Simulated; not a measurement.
## Varying the input for CaCo₂Ge₂

All trials start from this input:

```yaml
crystal:
  lattice:
    - [-1.9702966874, 1.9702966874, 5.1386441476]
    - [1.9702966874, -1.9702966874, 5.1386441476]
    - [1.9702966874, 1.9702966874, -5.1386441476]
  atoms:
    - { symbol: Ca, position: [0.0, 0.0, 0.0] }
    - { symbol: Co, position: [0.25, 0.75, 0.5], spin: 3.0 }
    - { symbol: Co, position: [0.75, 0.25, 0.5], spin: 3.0 }
    - { symbol: Ge, position: [0.36710003, 0.36710003, 0.0] }
    - { symbol: Ge, position: [0.63289997, 0.63289997, 0.0] }
basis:
  ecutwfc: 420
kpoints:
  mp_grid: { grid: [6, 6, 6] }
hamiltonian:
  xc: pbe
scf:
  occupations: { method: gaussian, width: 0.1 }
  lower_state_search: "off"
output:
  forces: true
  stress: true
  eigenvalues: true
  populations: true
magnetization:
  spin_polarized: true
```

Command:

```bash
dft run input.yaml --threads 1 --pin off --max-ram 1331MiB --backend cpu --events-out ev --progress --plain --runs-dir out
```

The run converges in 18 SCF iterations on 30 irreducible k-points: pressure 3.37 GPa, largest force 0.346 eV/Å, no gap, cell moment 0.00 μB. It warns that the starting moments were lost.

These settings were drawn at random to show what each does; none of the numbers is a converged property of the crystal. Each trial's input is given as a difference from the reference's; energies are extrapolated to zero smearing where there is one, and pressure is positive in compression.

Trial 1:

```diff
 crystal:
   atoms:
-    - { symbol: Co, position: [0.25, 0.75, 0.5], spin: 3.0 }
-    - { symbol: Co, position: [0.75, 0.25, 0.5], spin: 3.0 }
+    - { symbol: Co, position: [0.25, 0.75, 0.5] }
+    - { symbol: Co, position: [0.75, 0.25, 0.5] }
 basis:
+  ecutrho_ratio: 10
 kpoints:
-  mp_grid: { grid: [6, 6, 6] }
+  mp_grid: { grid: [2, 2, 2] }
 scf:
-  lower_state_search: "off"
+  n_extra_bands: 20
 output:
-  populations: true
-magnetization:
-  spin_polarized: true
```

The run converges in 9 SCF iterations on 4 irreducible k-points: energy 23.3 meV per atom below the reference, pressure 2.02 GPa, largest force 0.206 eV/Å, no gap.

Trial 2:

```diff
 crystal:
   atoms:
-    - { symbol: Co, position: [0.25, 0.75, 0.5], spin: 3.0 }
-    - { symbol: Co, position: [0.75, 0.25, 0.5], spin: 3.0 }
+    - { symbol: Co, position: [0.25, 0.75, 0.5] }
+    - { symbol: Co, position: [0.75, 0.25, 0.5] }
 basis:
+  precision: f64
 kpoints:
-  mp_grid: { grid: [6, 6, 6] }
+  mp_grid: { grid: [2, 2, 2] }
+  band_path: { path: [[0, 0, 0], [0.5, 0, 0], [0.5, 0.5, 0.5]], npoints: 8 }
 scf:
-  lower_state_search: "off"
 output:
-  populations: true
-magnetization:
-  spin_polarized: true
```

The run converges in 9 SCF iterations on 4 irreducible k-points: energy 23.3 meV per atom below the reference, pressure 2.02 GPa, largest force 0.206 eV/Å, no gap.

Timing: 3 timed runs behind this (PBE single point; inputs of 5 atoms) needed 6.7 to 54 s of wall time each, on one thread (processor not recorded). The program was a development build.
